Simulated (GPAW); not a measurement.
# PrTe (Fm-3m) in GPAW: convergence with k mesh

Aim: find how far k mesh must go before the results for PrTe settle, at PBE. This setting moves, with any that are tied to it; all else stays.

Everything below comes from runs of GPAW 26.7.0. Logs are shortened: lines on timing, memory, paths and dates and some standing lists are left out, and cuts for length are marked. The log counts tension as positive stress, the text compression.

## 1. The crystal as given

The structure is cubic, space group Fm-3m (No. 225). Conventional cell: a = 6.317 Å, b = 6.317 Å, c = 6.317 Å, α = 90.00°, β = 90.00°, γ = 90.00°. Pr (site symmetry m-3m) has 6 Te at 3.16 Å as nearest neighbours. Te (site symmetry m-3m) has 6 Pr at 3.16 Å as nearest neighbours.

## 2. With k mesh 2 × 2 × 2

run.py reads:

```python
from ase.dft.bandgap import bandgap
from ase.io import read, write
from ase.units import GPa
from gpaw import GPAW, PW

atoms = read('PrTe.xyz')
atoms.set_initial_magnetic_moments([2.0, 0.0])

calc = GPAW(mode=PW(800),
            xc='PBE',
            kpts={'size': (2, 2, 2), 'gamma': True},
            occupations={'name': 'fermi-dirac', 'width': 0.05},
            nbands=22,
            convergence={'density': 1e-05, 'energy': 1e-05},
            maxiter=100,
            txt='gpaw.txt')
atoms.calc = calc
energy = atoms.get_potential_energy()
forces = atoms.get_forces()
stress = atoms.get_stress()
calc.write('gs.gpw')
write('result.traj', atoms)
print(f'Energy: {energy:.6f} eV')
print('Forces (eV/A):')
print(forces.round(4))
print('Stress (GPa):', (stress / GPa).round(3))
print('Moments:', calc.get_magnetic_moments().round(3))
print('Fermi level:', round(calc.get_fermi_level(), 4), 'eV')
print(f'Gap: {bandgap(calc)[0]:.4f} eV, direct: {bandgap(calc, direct=True)[0]:.4f} eV')
```

PrTe.xyz reads:

```xyz
2
Lattice="0.0000000000 3.1586000000 3.1586000000 3.1586000000 0.0000000000 3.1586000000 3.1586000000 3.1586000000 0.0000000000" Properties=species:S:1:pos:R:3 pbc="T T T"
Pr     0.0000000000      0.0000000000      0.0000000000
Te     3.1586000000      3.1586000000      3.1586000000
```

Potentials or basis: GPAW PAW data sets (gpaw-data 1.2.1), pw.

Launch:

```
$ OMP_NUM_THREADS=1 python run.py
```

Wall time 27 s (1 thread of Arm Neoverse V1, shared host); peak memory 0.22 GiB.

Results:

| Quantity | Value |
| --- | --- |
| Free energy | -11.1715 eV |
| Pressure | 2.7 GPa |
| Band gap on the k mesh | none (metal or under the smearing width) |
| Net moment | 2.25 μB per cell |
| Site moments | Pr +2.12; Te -0.05 μB |

## 3. With k mesh 3 × 3 × 3

Changes to run.py since step 2:

```diff
@@ -10,3 +10,3 @@
             xc='PBE',
-            kpts={'size': (2, 2, 2), 'gamma': True},
+            kpts={'size': (3, 3, 3), 'gamma': True},
             occupations={'name': 'fermi-dirac', 'width': 0.05},
```

PrTe.xyz is that of step 2.

Potentials or basis: GPAW PAW data sets (gpaw-data 1.2.1), pw.

Launch:

```
$ OMP_NUM_THREADS=1 python run.py
```

Wall time 29 s (1 thread of Arm Neoverse V1, shared host); peak memory 0.22 GiB.

What came out:

- Free energy: -11.3798 eV
- Pressure: 2.1 GPa
- Band gap on the k mesh: none (metal or under the smearing width)
- Net moment: 2.56 μB per cell
- Site moments: Pr +2.22; Te -0.04 μB

## 4. With k mesh 4 × 4 × 4

Changes to run.py since step 3:

```diff
@@ -10,3 +10,3 @@
             xc='PBE',
-            kpts={'size': (3, 3, 3), 'gamma': True},
+            kpts={'size': (4, 4, 4), 'gamma': True},
             occupations={'name': 'fermi-dirac', 'width': 0.05},
```

PrTe.xyz is that of step 3.

Launch:

```
$ OMP_NUM_THREADS=1 python run.py
```

Wall time 51 s (1 thread of Arm Neoverse V1, shared host); peak memory 0.23 GiB.

It converged, with:

```
Free energy            : -11.3404 eV
Pressure               : 2.2 GPa
Band gap on the k mesh : none (metal or under the smearing width)
Net moment             : 2.71 μB per cell
Site moments           : Pr +2.25; Te -0.03 μB
```

## 5. With k mesh 5 × 5 × 5

Changes to run.py since step 4:

```diff
@@ -10,3 +10,3 @@
             xc='PBE',
-            kpts={'size': (4, 4, 4), 'gamma': True},
+            kpts={'size': (5, 5, 5), 'gamma': True},
             occupations={'name': 'fermi-dirac', 'width': 0.05},
```

PrTe.xyz is that of step 4.

Launch:

```
$ OMP_NUM_THREADS=1 python run.py
```

Wall time 57 s (1 thread of Arm Neoverse V1, shared host); peak memory 0.24 GiB.

The run converged. Its results:

```yaml
Free_energy: -11.3348 eV
Pressure: 2.0 GPa
Band_gap_on_the_k_mesh: none (metal or under the smearing width)
Net_moment: 2.57 μB per cell
Site_moments: Pr +2.21; Te -0.03 μB
```

## 6. With k mesh 6 × 6 × 6

Changes to run.py since step 5:

```diff
@@ -10,3 +10,3 @@
             xc='PBE',
-            kpts={'size': (5, 5, 5), 'gamma': True},
+            kpts={'size': (6, 6, 6), 'gamma': True},
             occupations={'name': 'fermi-dirac', 'width': 0.05},
```

PrTe.xyz is that of step 5.

Potentials or basis: GPAW PAW data sets (gpaw-data 1.2.1), pw.

Launch:

```
$ OMP_NUM_THREADS=1 python run.py
```

Wall time 84 s (1 thread of Arm Neoverse V1, shared host); peak memory 0.26 GiB.

The run converged. Its results:

```yaml
Free_energy: -11.3378 eV
Pressure: 2.1 GPa
Band_gap_on_the_k_mesh: none (metal or under the smearing width)
Net_moment: 2.61 μB per cell
Site_moments: Pr +2.22; Te -0.03 μB
```

## 7. With k mesh 7 × 7 × 7

Changes to run.py since step 6:

```diff
@@ -10,3 +10,3 @@
             xc='PBE',
-            kpts={'size': (6, 6, 6), 'gamma': True},
+            kpts={'size': (7, 7, 7), 'gamma': True},
             occupations={'name': 'fermi-dirac', 'width': 0.05},
```

PrTe.xyz is that of step 6.

Launch:

```
$ OMP_NUM_THREADS=1 python run.py
```

Wall time 1.7 min (1 thread of Arm Neoverse V1, shared host); peak memory 0.27 GiB.

Results (log left out):

* Free energy: -11.3394 eV
* Pressure: 2.0 GPa
* Band gap on the k mesh: none (metal or under the smearing width)
* Net moment: 2.59 μB per cell
* Site moments: Pr +2.21; Te -0.04 μB

## 8. With k mesh 8 × 8 × 8

Changes to run.py since step 7:

```diff
@@ -10,3 +10,3 @@
             xc='PBE',
-            kpts={'size': (7, 7, 7), 'gamma': True},
+            kpts={'size': (8, 8, 8), 'gamma': True},
             occupations={'name': 'fermi-dirac', 'width': 0.05},
```

PrTe.xyz is that of step 7.

Launch:

```
$ OMP_NUM_THREADS=1 python run.py
```

Run time: 2.5 min. Hardware: 1 thread of Arm Neoverse V1, shared host; peak memory 0.3 GiB.

Results (log left out):

```yaml
Free_energy: -11.3414 eV
Pressure: 2.1 GPa
Band_gap_on_the_k_mesh: none (metal or under the smearing width)
Net_moment: 2.61 μB per cell
Site_moments: Pr +2.22; Te -0.04 μB
```

## 9. With k mesh 10 × 10 × 10

Changes to run.py since step 8:

```diff
@@ -10,3 +10,3 @@
             xc='PBE',
-            kpts={'size': (8, 8, 8), 'gamma': True},
+            kpts={'size': (10, 10, 10), 'gamma': True},
             occupations={'name': 'fermi-dirac', 'width': 0.05},
```

PrTe.xyz is that of step 8.

Potentials or basis: GPAW PAW data sets (gpaw-data 1.2.1), pw.

Launch:

```
$ OMP_NUM_THREADS=1 python run.py
```

gpaw.txt:

```text
__  _  _
 | _ |_)|_||  |
 |__||  | ||/\| - 26.7.0

Input parameters:
  mode=PW(ecut=800.0),
  convergence={'density': 1e-05, 'energy': 1e-05},
  kpts=MonkhorstPack(size=(10, 10, 10), gamma=True),
  maxiter=100,
  nbands=22,
  occupations=Occupations(name='fermi-dirac', width=0.05),
  xc=XC(name='PBE')

Diagonalizing LCAO Hamiltonian
Converting LCAO to pw mode

                 Te

       Pr

Atoms  # Å, Bohr magnetons
|   | symbol |        x |        y |        z |    initial magnetic moments |
|---|--------|----------|----------|----------|-----------------------------|
| 0 |     Pr | 0.000000 | 0.000000 | 0.000000 | ( 0.0000,  0.0000,  2.0000) |
| 1 |     Te | 3.158600 | 3.158600 | 3.158600 | ( 0.0000,  0.0000,  0.0000) |

Unit cell  # Å
| periodic |        x |        y |        z |  lengths |    angles |
|----------|----------|----------|----------|----------|-----------|
|      yes | 0.000000 | 3.158600 | 3.158600 | 4.466935 | 60.000000 |
|      yes | 3.158600 | 0.000000 | 3.158600 | 4.466935 | 60.000000 |
|      yes | 3.158600 | 3.158600 | 0.000000 | 4.466935 | 60.000000 |

Number of symmetries: 48
Symmetry operations  # r_c * U_cc + t_c -> r_c
|    | kind |            matrix            |
|----|------|------------------------------|
|  0 |  σ   |  1, 0, 0,  1, 0,-1,  1,-1, 0 |
|  1 |  C2  |  1, 0, 0,  1,-1, 0,  1, 0,-1 |
|  2 |  E   |  1, 0, 0,  0, 1, 0,  0, 0, 1 |
|  3 |  σ   |  1, 0, 0,  0, 0, 1,  0, 1, 0 |
|  4 |  C4  |  1, 0,-1,  1, 0, 0,  1,-1, 0 |
|  5 |  S6  |  1, 0,-1,  1,-1, 0,  1, 0, 0 |
|  6 |  σ   |  1, 0,-1,  0, 1,-1,  0, 0,-1 |
|  7 |  C3  |  1, 0,-1,  0, 0,-1,  0, 1,-1 |
|  8 |  S6  |  1,-1, 0,  1, 0, 0,  1, 0,-1 |
|  9 |  C4  |  1,-1, 0,  1, 0,-1,  1, 0, 0 |
| 10 |  C3  |  1,-1, 0,  0,-1, 1,  0,-1, 0 |
| 11 |  σ   |  1,-1, 0,  0,-1, 0,  0,-1, 1 |
| 12 |  σ   |  0, 1, 0,  1, 0, 0,  0, 0, 1 |
| 13 |  C4  |  0, 1, 0,  0, 1,-1, -1, 1, 0 |
| 14 |  C3  |  0, 1, 0,  0, 0, 1,  1, 0, 0 |
| 15 |  S6  |  0, 1, 0, -1, 1, 0,  0, 1,-1 |
| 16 |  C2  |  0, 1,-1,  1, 0,-1,  0, 0,-1 |
| 17 |  σ   |  0, 1,-1,  0, 1, 0, -1, 1, 0 |
| 18 |  S4  |  0, 1,-1,  0, 0,-1,  1, 0,-1 |
| 19 |  C4  |  0, 1,-1, -1, 1, 0,  0, 1, 0 |
| 20 |  C3  |  0, 0, 1,  1, 0, 0,  0, 1, 0 |
| 21 |  σ   |  0, 0, 1,  0, 1, 0,  1, 0, 0 |
| 22 |  S6  |  0, 0, 1,  0,-1, 1, -1, 0, 1 |
| 23 |  C4  |  0, 0, 1, -1, 0, 1,  0,-1, 1 |
| 24 |  S4  |  0, 0,-1,  1, 0,-1,  0, 1,-1 |
| 25 |  C3  |  0, 0,-1,  0, 1,-1,  1, 0,-1 |
| 26 |  C2  |  0, 0,-1,  0,-1, 0, -1, 0, 0 |
| 27 |  S6  |  0, 0,-1, -1, 0, 0,  0,-1, 0 |
| 28 |  S4  |  0,-1, 1,  1,-1, 0,  0,-1, 0 |
| 29 |  C4  |  0,-1, 1,  0, 0, 1, -1, 0, 1 |
| 30 |  C2  |  0,-1, 1,  0,-1, 0,  1,-1, 0 |
| 31 |  σ   |  0,-1, 1, -1, 0, 1,  0, 0, 1 |
| 32 |  C3  |  0,-1, 0,  1,-1, 0,  0,-1, 1 |
| 33 |  S6  |  0,-1, 0,  0, 0,-1, -1, 0, 0 |
| 34 |  S4  |  0,-1, 0,  0,-1, 1,  1,-1, 0 |
| 35 |  C2  |  0,-1, 0, -1, 0, 0,  0, 0,-1 |
| 36 |  C2  | -1, 1, 0,  0, 1, 0,  0, 1,-1 |
| 37 |  S6  | -1, 1, 0,  0, 1,-1,  0, 1, 0 |
| 38 |  S4  | -1, 1, 0, -1, 0, 1, -1, 0, 0 |
| 39 |  C3  | -1, 1, 0, -1, 0, 0, -1, 0, 1 |
| 40 |  S6  | -1, 0, 1,  0, 0, 1,  0,-1, 1 |
| 41 |  C2  | -1, 0, 1,  0,-1, 1,  0, 0, 1 |
| 42 |  C3  | -1, 0, 1, -1, 1, 0, -1, 0, 0 |
| 43 |  S4  | -1, 0, 1, -1, 0, 0, -1, 1, 0 |
| 44 |  C2  | -1, 0, 0,  0, 0,-1,  0,-1, 0 |
| 45 |  i   | -1, 0, 0,  0,-1, 0,  0, 0,-1 |
| 46 |  σ   | -1, 0, 0, -1, 1, 0, -1, 0, 1 |
| 47 |  C2  | -1, 0, 0, -1, 0, 1, -1, 1, 0 |

BZ-sampling:
  Number of BZ points: 1000
  Number of IBZ points: 47

  Monkhorst-Pack size: [10, 10, 10]
  Monkhorst-Pack shift: [0.05, 0.05, 0.05]

K-points  # in reciprocal-cell coordinates
|     |                                coordinates |     weight |
|-----|--------------------------------------------|------------|
|   0 | (  0.00000000,   0.00000000,   0.00000000) | 0.00100000 |
|   1 | (  0.10000000,   0.10000000,   0.00000000) | 0.00600000 |
|   2 | (  0.10000000,   0.10000000,   0.10000000) | 0.00800000 |
|   3 | (  0.20000000,   0.10000000,   0.10000000) | 0.01200000 |
|   4 | (  0.20000000,   0.20000000,   0.00000000) | 0.00600000 |
|   5 | (  0.20000000,   0.20000000,   0.10000000) | 0.02400000 |
|   6 | (  0.20000000,   0.20000000,   0.20000000) | 0.00800000 |
|   7 | (  0.30000000,   0.20000000,   0.10000000) | 0.02400000 |
|   8 | (  0.30000000,   0.20000000,   0.20000000) | 0.02400000 |
|   9 | (  0.30000000,   0.30000000,   0.00000000) | 0.00600000 |
| ... |                                            |            |
|  46 | (  0.50000000,   0.50000000,   0.50000000) | 0.00400000 |

Plane wave coefficients: 3287
Cutoff: 800.0 eV

Spin-components: 2 (collinear spins)
Bands:           22
Projectors:      13
Spin-degeneracy: 1
Datatype:        complex128

Parallelization:
  kpt:    1
  domain: 1
  band:   1

Density:
  Valence electrons: 19.0
  Components: 2
  Grid points: [30 30 30]
  Charge: 0.0  # |e|

Potential:
  Grid points: [30 30 30]

species:
  Pr:
    name:    Praseodymium
    Z:       59.0
    valence: 13
    core:    46
    charge:  0.0  # [|e|]
    compensation charges:
      type: gauss
      rc: 0.35  # [Å]
      lmax: 2
    cutoffs:
      filter: 1.17  # [Å]
      core: 2.12  # [Å]
    projectors
    | kind |    occ | energy [eV] | rcut [Å] |
    |------|--------|-------------|----------|
    |   5s |  2.000 |     -39.028 |    1.164 |
    |   6s |  2.000 |      -3.462 |    1.164 |
    |   5p |  6.000 |     -21.474 |    1.164 |
    |   6p |  0.000 |      -1.245 |    1.164 |
    |   5d |  0.000 |      -2.024 |    1.164 |
    |   4f |  3.000 |      -1.247 |    1.164 |
    |    d |        |      25.188 |    1.164 |
    |    f |        |      25.964 |    1.164 |

    Using partial waves for Pr as LCAO basis

  Te:
    name:    Tellurium
    Z:       52.0
    valence: 6
    core:    46
    charge:  0.0  # [|e|]
    compensation charges:
      type: gauss
      rc: 0.36  # [Å]
      lmax: 2
    cutoffs:
      filter: 2.09  # [Å]
      core: 3.17  # [Å]
    projectors
    | kind |    occ | energy [eV] | rcut [Å] |
    |------|--------|-------------|----------|
    |   5s |  2.000 |     -15.089 |    1.180 |
    |   5p |  4.000 |      -5.955 |    1.196 |
    |    s |        |      12.123 |    1.180 |
    |    p |        |      21.256 |    1.196 |
    |    d |        |       0.000 |    1.238 |

    Using partial waves for Te as LCAO basis

Reference energy: -436150.230623  # eV

eigensolver:
  PPCG
  Converge bands: occupied
  niter=2

density mixing:
  MSR1-Mixer
  Pratt-step length: 0.05
  Maximum mixing coefficient: 0.75
  Old densities: 10
  SVD Regularization: 0.005
  Good broyden scale: 1.0
  Trust region scale: 1.0
  Backstep threshold: 4.0
  History deletion threshold: 6.0
  Fourier metric: weight=20.0, sigma=0.015

occupation numbers:
  Fermi-Dirac:
    width: 0.0500  # eV

poisson solver:
  ecut: 6400.0  # eV

xc functional:
  name: PBE with 2 nearest neighbor stencil

convergence criteria:
- Maximum integral of absolute [dens]ity change: 1e-05 electrons / valence electron
- Maximum [total energy] change in last 3 cyles: 1e-05 eV / valence electron
- Maximum integral of absolute [eigenst]ate change: 4e-08 eV^2 / valence electron
maximum number of iterations: 100

SCF iterations
|iter     | |      energy | eigst |  dens |  magmom |
|---------|-|-------------|-------|-------|---------|
|iter:   1| |  -18.899108 | +0.25 |       |  +2.0026|
|iter:   2| |  -14.551717 | -1.35 | -0.47 |  +1.9161|
|iter:   3| |  -35.605384 | +0.69 | -0.55 |  +1.4113|
|iter:   4| |  -11.292574 | -0.15 | -0.04 |  +1.6412|
|iter:   5| |  -11.321487 | -1.30 | -0.91 |  +1.7895|
|iter:   6| |  -11.266338 | -2.78 | -1.21 |  +1.9149|
|iter:   7| |  -11.259120 | -2.29 | -1.27 |  +2.2690|
|iter:   8| |  -11.268091 | -3.19 | -1.47 |  +2.5241|
|iter:   9| |  -11.267245 | -4.58 | -2.27 |  +2.5332|
|iter:  10| |  -11.267698 | -4.49 | -2.31 |  +2.5723|
|iter:  11| |  -11.267511 | -5.63 | -2.86 |  +2.5804|
|iter:  12| |  -11.267453 | -6.02 | -3.20 |  +2.5863|
|iter:  13| |  -11.267429c| -6.93 | -3.92 |  +2.5872|
|iter:  14| |  -11.267426c| -7.52c| -4.25 |  +2.5869|
|iter:  15| |  -11.267422c| -8.03c| -4.93 |  +2.5869|
|iter:  16| |  -11.267422c| -8.62c| -5.19c|  +2.5870|

Converged in 16 steps
Energy contributions relative to reference atoms: (reference = -436150.230623)

Energy contributions:
  Kinetic:         -24.515829
  Coulomb:          17.638278
  Zero:              1.862193
  External:          0.000000
  Xc:               -6.180171
  Entropy:          -0.143786
  Spinorbit:         0.000000
  ----------------------------
  Free energy:     -11.339315
  Extrapolated:    -11.267422

dipole moment: (-39.326939, -39.326939, -39.326939)  # |e|*Ang

Total magnetic moment: (0.000000, 0.000000, 2.586954)

Local magnetic moments
|        x |        y |         z |
|----------|----------|-----------|
| 0.000000 | 0.000000 |  2.211444 |  # Pr   0
| 0.000000 | 0.000000 | -0.035352 |  # Te   1

Fermi level: 9.224
Eigenvalues  # (at kpt = [0.000, 0.000, 0.000])
| band index |      eig [eV] | occ [0-1] |      eig [eV] | occ [0-1] |
|------------|---------------|-----------|---------------|-----------|
|          0 |       -27.182 |     1.000 |       -26.047 |     1.000 |
|          1 |        -9.159 |     1.000 |        -8.268 |     1.000 |
|          2 |        -9.159 |     1.000 |        -8.268 |     1.000 |
|          3 |        -9.159 |     1.000 |        -8.268 |     1.000 |
|          4 |        -3.071 |     1.000 |        -3.037 |     1.000 |
|          5 |         7.050 |     1.000 |         7.217 |     1.000 |
[... 8 lines left out ...]
|         14 |         9.393 |     0.033 |        10.896 |     0.000 |
|         15 |         9.899 |     0.000 |        10.896 |     0.000 |
|        ... |               |           |               |           |
|         21 |        14.995 |     0.000 |        15.560 |     0.000 |

No gap
No difference between direct/indirect transitions

Forces  # eV/Ang
|        x |        y |        z |
|----------|----------|----------|
|  0.00000 | -0.00000 | -0.00000 |  # Pr   0
| -0.00000 | -0.00000 | -0.00000 |  # Te   1

Stress tensor  # eV/Ang^3
|         x |         y |         z |
|-----------|-----------|-----------|
| -0.012595 |  0.000000 |  0.000000 |
|  0.000000 | -0.012595 |  0.000000 |
|  0.000000 |  0.000000 | -0.012595 |

# Writing to gs.gpw (mode='')
```

Wall time 3.8 min (1 thread of Arm Neoverse V1, shared host); peak memory 0.36 GiB.

Results:

* Free energy: -11.3393 eV
* Pressure: 2.0 GPa
* Band gap on the k mesh: none (metal or under the smearing width)
* Net moment: 2.59 μB per cell
* Site moments: Pr +2.21; Te -0.04 μB

## 10. Result

| k mesh | energy less the tightest run, at zero smearing (meV/atom) | pressure (GPa) | largest site moment (μB) | SCF cycles | CPU time (s) | peak memory (GiB) |
| --- | --- | --- | --- | --- | --- | --- |
| 2 × 2 × 2 | 82.86 | 2.70 | 2.12 | 18 | 27 | 0.22 |
| 3 × 3 × 3 | -21.51 | 2.14 | 2.22 | 17 | 29 | 0.22 |
| 4 × 4 × 4 | -0.99 | 2.25 | 2.25 | 18 | 51 | 0.23 |
| 5 × 5 × 5 | 2.64 | 2.00 | 2.21 | 16 | 57 | 0.24 |
| 6 × 6 × 6 | 0.98 | 2.06 | 2.22 | 16 | 84 | 0.26 |
| 7 × 7 × 7 | 0.10 | 2.04 | 2.21 | 16 | 100 | 0.27 |
| 8 × 8 × 8 | -1.43 | 2.06 | 2.22 | 17 | 150 | 0.3 |
| 10 × 10 × 10 | 0.00 | 2.02 | 2.21 | 16 | 230 | 0.36 |

Against the tightest run, the pressure stays within 0.1 GPa from 5 × 5 × 5 on; the largest site moment stays within 0.02 μB from 5 × 5 × 5 on. Not settled before the last step: the energy (to 1 meV/atom). Meshes of other sizes hit other points, so gaps and Fermi surfaces needn't settle smoothly. The tightest run that finished is the yardstick and may itself not be fully converged.

Caveats: one-centre terms of the f shell are cut off; the magnetic or orbital state may not be the lowest; spin-orbit coupling is left out, which moves the levels of the heavy elements; without U or exact exchange the f levels are misplaced, which can close gaps and shift moments and volumes.
